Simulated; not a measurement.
# K2Te: ab initio molecular dynamics

An exercise on one series of results from a longer session: the logs are not shown, and one member is left open.

Method: DFT PBE, scalar-relativistic, plane waves, PAW.

## The starting structure

Symmetry: Fm-3m, No. 225, cubic system. The conventional cell has a = 8.152 Å, b = 8.152 Å, c = 8.152 Å, α = 90.00°, β = 90.00°, γ = 90.00°. K (site symmetry -43m) has 4 Te at 3.53 Å as nearest neighbours. Te (site symmetry m-3m) is surrounded by 8 K at 3.53 Å.

As a file:

```cif
data_structure
_symmetry_space_group_name_H-M 'Fm-3m'
_symmetry_Int_Tables_number 225
_cell_length_a 8.1520
_cell_length_b 8.1520
_cell_length_c 8.1520
_cell_angle_alpha 90.000
_cell_angle_beta 90.000
_cell_angle_gamma 90.000
_cell_volume 541.74
loop_
_atom_site_label
_atom_site_type_symbol
_atom_site_symmetry_multiplicity
_atom_site_Wyckoff_symbol
_atom_site_fract_x
_atom_site_fract_y
_atom_site_fract_z
_atom_site_occupancy
K1 K 8 c 0.75000 0.25000 0.75000 1
Te1 Te 4 a 0.00000 0.00000 0.00000 1
```

No relaxation comes first: the listed cell is the starting point.

The first run:

The input, input.yaml:

```yaml
crystal:
  lattice:
    - [-8.152, -4.076, -4.076]
    - [-4.076, -8.152, 4.076]
    - [-8.152, 4.076, 4.076]
  atoms:
    - { symbol: K, position: [0.2916666667, 0.6666666667, 0.125] }
    - { symbol: K, position: [0.9583333333, 0.3333333333, 0.125] }
    - { symbol: K, position: [0.625, 0.0, 0.125] }
    - { symbol: K, position: [0.4583333333, 0.3333333333, 0.625] }
    - { symbol: K, position: [0.125, 1.0, 0.625] }
    - { symbol: K, position: [0.7916666667, 0.6666666667, 0.625] }
    - { symbol: K, position: [0.5416666667, 0.6666666667, 0.375] }
    - { symbol: K, position: [0.2083333333, 0.3333333333, 0.375] }
    - { symbol: K, position: [0.875, 0.0, 0.375] }
    - { symbol: K, position: [0.7083333333, 0.3333333333, 0.875] }
    - { symbol: K, position: [0.375, 0.0, 0.875] }
    - { symbol: K, position: [0.0416666667, 0.6666666667, 0.875] }
    - { symbol: Te, position: [0.6666666667, 0.6666666667, 0.0] }
    - { symbol: Te, position: [0.3333333333, 0.3333333333, 0.0] }
    - { symbol: Te, position: [0.0, 0.0, 0.0] }
    - { symbol: Te, position: [0.8333333333, 0.3333333333, 0.5] }
    - { symbol: Te, position: [0.5, 1.0, 0.5] }
    - { symbol: Te, position: [0.1666666667, 0.6666666667, 0.5] }
  symmetry: { detect: false }
basis:
  ecutwfc: 420
kpoints:
  mp_grid: { grid: [1, 1, 1], shift: [0.0, 0.0, 0.0] }
hamiltonian:
  xc: pbe
scf:
  occupations: { method: gaussian, width: 0.1 }
output:
  forces: true
  stress: true
  eigenvalues: true
```

The run is started by

```bash
> dft run input.yaml --threads 4 --pin off --max-ram 5120MiB --backend cpu --events-out ev --progress --plain --runs-dir out
```

Steps of the session up to this table: Reference: the perfect supercell; Molecular dynamics, 450 K.

One table of the session follows, with a row left open; its other results are not shown here.

It belongs to the step «Traces and frames». Pair distribution functions g(r) over the second half, up to half the cell's height:

| r (Å) | K-Te | K-K |
| --- | --- | --- |
| 3.05 | 0.0 | 0.0 |
| 3.15 | ? | ? |
| 3.25 | 3.1 | 0.0 |
| 3.35 | 5.2 | 0.0 |
| 3.45 | 8.2 | 0.0 |
| 3.55 | 10.0 | 0.0 |
| 3.65 | 3.6 | 0.3 |
| 3.75 | 2.0 | 0.4 |
| 3.85 | 1.5 | 2.4 |
| 3.95 | 0.0 | 4.9 |
| 4.05 | 0.0 | 4.5 |

**Question.** Estimate the row for r (Å) = 3.15.

Worked estimate for «K-Te». A straight line through the neighbours (3.05, 0.0) and (3.25, 3.1) gives 0.0 + (3.1 − 0.0) × (3.15 − 3.05) / (3.25 − 3.05) = 1.6; a parabola fitted to 3 rows on both sides gives 1.4.

As computed: K-Te: 0.8; K-K: 0.0. In «K-Te» the line misses by +0.8 and the parabola by +0.6.

Limits of these values: Warnings in the runs' records: symmetry auto disabled, stress scf threshold loose.

Wall-clock times with 18 atoms in the input, where recorded: PBE single point, 4.4 s; PBE dynamics run, 2.9 min. They ran on 4 threads of Arm Neoverse N1. Each time covers all that its run computed. The hosts were shared, and the program was a development build.
